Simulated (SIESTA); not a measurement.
Write the native input for SIESTA 5.4.2 that does the following.

- Task: band structure
- Functional: BLYP
- Potentials or basis: PseudoDojo 0.4 standard (PBE files)
- Basis: DZP (energy shift 0.002 Ry; d shell added on Ca)
- Grid cutoff: 800 Ry
- Energy shift: 0.002 Ry
- k mesh: 5 × 5 × 5
- Occupations: fermi-dirac, width 0.05 eV
- Spin: collinear spin, ferromagnetic start
- Starting moments: [1.0, 1.0, 1.0, 1.0, 0.0, 0.0] μB

Crystal: CaNi2.

```
Ni Ca
1.0
     0.00000    3.56266    3.56266
     3.56266    0.00000    3.56266
     3.56266    3.56266    0.00000
Ni Ca
4 2
Cartesian
  2.6720 2.6720 0.8907
  2.6720 0.8907 2.6720
  0.8907 2.6720 2.6720
  0.8907 0.8907 0.8907
  5.3440 5.3440 5.3440
  3.5627 3.5627 3.5627
```

The cell is a database's computed one.

These files were run (other wordings do the same):

CaNi2.fdf

```
SystemName                      CaNi2
SystemLabel                     CaNi2
NumberOfSpecies                 2
NumberOfAtoms                   6
%block ChemicalSpeciesLabel
  1  28 Ni
  2  20 Ca
%endblock ChemicalSpeciesLabel

LatticeConstant                 1.0 Ang
%block LatticeVectors
     0.0000000000     3.5626648874     3.5626648874
     3.5626648874     0.0000000000     3.5626648874
     3.5626648874     3.5626648874     0.0000000000
%endblock LatticeVectors
AtomicCoordinatesFormat         Fractional
%block AtomicCoordinatesAndAtomicSpecies
     0.1250000000     0.1250000000     0.6250000000  1  Ni
     0.1250000000     0.6250000000     0.1250000000  1  Ni
     0.6250000000     0.1250000000     0.1250000000  1  Ni
     0.1250000000     0.1250000000     0.1250000000  1  Ni
     0.7500000000     0.7500000000     0.7500000000  2  Ca
     0.5000000000     0.5000000000     0.5000000000  2  Ca
%endblock AtomicCoordinatesAndAtomicSpecies

%block kgrid.MonkhorstPack
    5   0   0  0.0
    0   5   0  0.0
    0   0   5  0.0
%endblock kgrid.MonkhorstPack
XC.Functional                   GGA
XC.Authors                      BLYP
PAO.BasisSize                   DZP
PAO.EnergyShift                 0.002 Ry
Mesh.Cutoff                     800 Ry
Spin                            polarized
%block DM.InitSpin
    1   1.000
    2   1.000
    3   1.000
    4   1.000
    5   0.000
    6   0.000
%endblock DM.InitSpin
OccupationFunction              FD
ElectronicTemperature           0.05 eV
MaxSCFIterations                200
SCF.MustConverge                false
SCF.Mixer.Method                Pulay
SCF.Mixer.Weight                0.1
SCF.Mixer.History               10
SCF.DM.Tolerance                5.0e-05
SCF.H.Tolerance                 1.0e-03 eV
WriteForces                     true
Charge.Mulliken                 end
Charge.Hirshfeld                end
Charge.Voronoi                  end
SaveRho                         true
SaveElectrostaticPotential      true
BandLinesScale                  ReciprocalLatticeVectors
%block BandLines
    1    0.000000   0.000000   0.000000  \Gamma
   12    0.500000   0.000000   0.500000  X
    6    0.500000   0.250000   0.750000  W
    4    0.375000   0.375000   0.750000  K
   13    0.000000   0.000000   0.000000  \Gamma
   11    0.500000   0.500000   0.500000  L
    8    0.625000   0.250000   0.625000  U
    4    0.500000   0.250000   0.750000  W
    9    0.500000   0.500000   0.500000  L
    8    0.375000   0.375000   0.750000  K
    1    0.625000   0.250000   0.625000  U
    4    0.500000   0.000000   0.500000  X
%endblock BandLines
%block PAO.Basis
  Ca 5
  n=3 0 1
    3.670
  n=4 0 2
    9.500 0.000
  n=3 1 1
    4.248
  n=4 1 1
    9.500
  n=3 2 1
    7.000
%endblock PAO.Basis
```

Potentials or basis: PseudoDojo 0.4 standard (PBE files), DZP (energy shift 0.002 Ry; d shell added on Ca).

Launch:

```bash
$ siesta CaNi2.fdf > CaNi2.out 2>&1
```

It gave:

```json
{"Pressure": "5.5 GPa", "Band gap on the k mesh": "none (metal or under the smearing width)", "Net moment": "0.00 μB per cell", "Voronoi charges": "Ni -0.02; Ca +0.05 e"}
```

Caveat: Mulliken charges of long-ranged orbitals can have an unphysical sign; semicore shells carry a single zeta, which can move pressures by several GPa and volumes by a few percent; the potentials were made for another functional, which shifts forces and pressure; the basis of atomic orbitals isn't converged, which shifts pressures, moduli and gaps.

Run time: 4.8 min on 1 thread of Arm Neoverse V2 (shared host), peak memory 0.53 GiB.
